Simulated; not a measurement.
# Equation of state of Hf₂Au from a dense series

```yaml
crystal:
  lattice:
    - [-1.61545, 1.61545, 5.80285]
    - [1.61545, -1.61545, 5.80285]
    - [1.61545, 1.61545, -5.80285]
  atoms:
    - { symbol: Hf, position: [0.34000, 0.34000, 0.00000] }
    - { symbol: Hf, position: [0.66000, 0.66000, 0.00000] }
    - { symbol: Au, position: [0.00000, 0.00000, 0.00000] }
```

Atom numbers follow the list: Hf1, Hf2, Au3.

The cell is COD entry 1510176, as deposited and not checked against the literature; nothing was relaxed.

Spin polarisation is left out, and whether a magnetic state lies lower isn't shown here.

No spin–orbit coupling, which matters for the heavy atoms here.

Level of theory: DFT, PBEsol, all-electron LAPW, scalar-relativistic.

Sampling and basis: a Γ-centred 14×14×14 k mesh, Fermi–Dirac smearing of 0.05 eV, basis error target 0.5 meV/atom, no spin polarisation.

The cell is scaled evenly. Fractional coordinates are held (clamped ions).

```json
{"V (Å³/atom)": "18.980", "P (GPa)": "7.19"}
{"V (Å³/atom)": "19.384", "P (GPa)": "3.63"}
{"V (Å³/atom)": "19.788", "P (GPa)": "0.43"}
{"V (Å³/atom)": "19.990", "P (GPa)": "-1.04"}
{"V (Å³/atom)": "20.191", "P (GPa)": "-2.44"}
{"V (Å³/atom)": "20.393", "P (GPa)": "-3.77"}
{"V (Å³/atom)": "20.595", "P (GPa)": "-5.03"}
{"V (Å³/atom)": "21.403", "P (GPa)": "-9.43"}
```

Task: Fit a third-order Birch–Murnaghan curve to the pressures.

Result: P = (3B0/2)(y^(7/2) − y^(5/2))[1 + (3/4)(B0′ − 4)(y − 1)] with y = (V0/V)^(2/3) fits within 0.01 GPa for V0 = 19.845 Å³/atom, B0 = 146.6 GPa and B0′ = 4.27.

Task: Predict the pressure at the withheld volume, 20.999 Å³/atom.

Result: There y = 0.9630, so the fit gives -7.35 GPa; the run gave -7.35 GPa.

Cost: 9 timed runs behind this (inputs of 3 atoms) took 5.9 to 7.4 min of wall time each (median 6.8 min), on one thread of Arm Neoverse V2. Launch command: `dft run input.yaml --threads 1 --pin off --max-ram 4096MiB --backend cpu --events-out ev --progress --plain --runs-dir out`. The hosts were shared with other jobs. The program was a development build.
